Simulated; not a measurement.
# BeTe: moving Te off its site

BeTe, F-43m, a = 5.540 Å (as given, not relaxed at this level: 0.5 GPa). The program: LDA, PAW, 420 eV, Γ-centred 8×8×8 mesh on 2 atoms, Gaussian smearing 0.05 eV; no spin polarisation.

```xyz
2
Lattice="0.0000 2.7700 2.7700 2.7700 0.0000 2.7700 2.7700 2.7700 0.0000" Properties=species:S:1:pos:R:3 pbc="T T T"
Be    0.0000    0.0000    0.0000
Te    4.1550    4.1550    4.1550
```

Atom 2 (Te) moves by x along the unit vector (0.577, 0.577, 0.577), with its periodic images; all else is held. y is the free energy of the cell over the start, F the force along the path summed over the moved atoms.

```
  x (Å) y (meV) F (eV/Å)
-0.3000        ?         ?
-0.2250    139.5      1.05
-0.1500     68.5      0.82
-0.0750     18.8      0.48
 0.0000      0.0      0.00
 0.0750     22.4     -0.62
 0.1500     97.6     -1.41
 0.2250    238.3     -2.38
 0.2625    338.0     -2.94
 0.3000    459.9     -3.57
```

**Question.** Fit y = c2 x² + c3 x³ + c4 x⁴ to the energies of the other rows, give the force constant, and predict energy and force of the missing row.

**Answer.** Least squares on the rows shown. y = 3640.3 x² + 4339.3 x³ + 1850.9 x⁴. The force constant is 2 c2 = 7.28 eV/Å² (for all images moving together, not for a lone atom). With two atoms in a cubic cell this is the optical mode at Γ without the LO field: ω = 521.5 √(2 c2/μ) = 485 cm⁻¹ for μ = 8.42 u. The force −dy/dx at the missing row is 1.21 eV/Å (computed 1.17). At x = -0.3000 the fit asked for gives 225.5 meV. The run gave 223.3 meV, so the fit is 2.2 meV too high, a small miss on the scale of the series.

Time and hardware: 10 of the runs behind this (LDA single point; inputs of 2 atoms) took 0.74 to 1.9 s of wall time each (median 1.4 s), on one thread (processor not recorded). Launch command: `dft run input.yaml --threads 1 --pin off --max-ram 1228MiB --backend cpu --events-out ev --progress --plain --runs-dir out`. The program was a development build.
